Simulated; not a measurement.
Runs of the program on CaC2. The structure is tetragonal, space group I4/mmm (No. 139). The conventional cell has a = 3.869 Å, b = 3.869 Å, c = 6.404 Å, α = 90.00°, β = 90.00°, γ = 90.00°. Ca (site symmetry 4/mmm) has 10 C at 2.58 to 2.81 Å as nearest neighbours. Around C (site symmetry 4mm) lie 1 C at 1.25 Å. The cell comes from a database or a generator and needn't be the stable form of this composition.

```csv
level,cutoff (eV),gap on the mesh (eV),pressure (GPa),relaxed volume (Å³/atom)
PBEsol,420,1.05,0.0,15.42
r2SCAN,500,(a),0.0,15.93
PBE,420,1.36,0.0,(b)
LDA,420,0.87,0.0,(c)
revPBE,420,1.56,0.0,16.69
```

Alike in all rows: task relaxation of cell and atoms; potentials or basis built-in PAW; no spin polarisation; cell relaxed; k mesh 10 × 10 × 10; smearing fermi-dirac 0.05 eV.

**Question.** Estimate the missing entries.

**Answer.** (a) 1.66; (b) 16.11; (c) 14.77.

Caveats: the plane-wave basis is chosen anew once the cell has moved, so the energies of steps on either side of that aren't comparable; the PAW data sets come from PBE, with cores solved anew for the run's functional, which leaves a small shift of forces and pressure (some runs).

A k mesh can miss the band edges.

Time and hardware: 5 timed runs behind this (inputs of 3 atoms) took 8.1 to 16 s of wall time each (median 15 s), on 2 threads of Intel Xeon Platinum 8259CL (Skylake/Cascade Lake). For example: PBE cell relaxation, 8.1 s; revPBE cell relaxation, 16 s. This isn't a like-for-like benchmark. The hosts were shared, so the times are rough. The program was a development build.
